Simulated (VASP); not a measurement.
# SrFeO3: equation of state with PBE

SrFeO3:

```
CELL_PARAMETERS angstrom
3.82881 0.00000 0.00000
0.00000 3.82881 0.00000
0.00000 0.00000 3.82881
ATOMIC_POSITIONS crystal
Sr 0.00000 0.00000 0.00000
Fe 0.50000 0.50000 0.50000
O 0.50000 0.50000 0.00000
O 0.50000 0.00000 0.50000
O 0.00000 0.50000 0.50000
```

The cell is a database's computed one.

| Item | Value |
| --- | --- |
| Program | VASP 6.6.1 |
| Task | equation of state |
| Functional | PBE |
| Potentials or basis | VASP PAW PBE potentials, release 64 (Sr_sv, Fe, O) |
| Cutoff | 520 eV |
| k mesh | 7 × 7 × 7 |
| Occupations | fermi-dirac, width 0.05 eV |
| Spin | collinear spin, ferromagnetic start |
| Starting moments | [0.0, 3.0, 0.0, 0.0, 0.0] μB |

```json
{"Equilibrium volume": "11.44 Å³/atom (rough: see the caveat)", "Bulk modulus": "115 GPa (rough)"}
```

Energy against volume, from the lowest point:
```tsv
volume (Å³/atom)	energy (meV/atom)
10.552	32.89
10.777	16.91
11.001	6.66
11.226	1.45
11.450	0.00
11.675	1.13
11.899	5.65
```

All runs of the series together: 15 min on 1 thread of Intel(R) Xeon(R) Platinum 8375C CPU @ 2.90GHz (Ice Lake), on a shared host.

Caveat: the fit is doubtful: noisy points or a state that changes with volume.
